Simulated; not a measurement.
Runs of the program on K. It takes space group Im-3m (No. 229, cubic). The conventional cell has a = 5.395 Å, b = 5.395 Å, c = 5.395 Å, α = 90.00°, β = 90.00°, γ = 90.00°.

```csv
level,cutoff (eV),gap on the mesh (eV),pressure (GPa),relaxed volume (Å³/atom)
PBE+D3(BJ)-ATM,420,none,0.0,69.21
BLYP,420,none,0.0,75.37
RPBE,420,none,0.0,80.30
revPBE,420,none,0.0,(b)
LDA,420,none,0.0,(a)
PBE+D4,420,none,0.0,70.05
PBE,420,none,0.0,73.25
PBEsol,420,none,0.0,70.96
PBE+D3(BJ),420,none,0.0,69.01
r2SCAN,500,none,0.0,76.33
```

Alike in all rows: task relaxation of cell and atoms; potentials or basis built-in PAW; no spin polarisation; cell relaxed; k mesh 7 × 7 × 7; smearing fermi-dirac 0.05 eV.

**Question.** Estimate the missing entries.

**Answer.** (a) 64.08; (b) 78.52.

Caveats: the plane-wave basis is chosen anew once the cell has moved, so the energies of steps on either side of that aren't comparable; the PAW data sets come from PBE, with cores solved anew for the run's functional, which leaves a small shift of forces and pressure (some runs); pairwise dispersion overbinds metals, which lowers pressure and volume (some runs); the volume moved by over 15 % (some runs).

A gap of «none» marks a metal or a gap under the smearing width.

Cost: 10 timed runs behind this needed 1.3 to 6.1 s of wall time each (median 2.7 s), on 2 threads of Arm Neoverse V2. Of these: revPBE cell relaxation, 1.3 s; RPBE cell relaxation, 2.2 s; BLYP cell relaxation, 2.3 s; PBE+D3(BJ) cell relaxation, 2.7 s; LDA cell relaxation, 2.9 s; r2SCAN cell relaxation, 6.1 s. Each time covers all that its run computed. The hosts were shared, and the program was a development build.
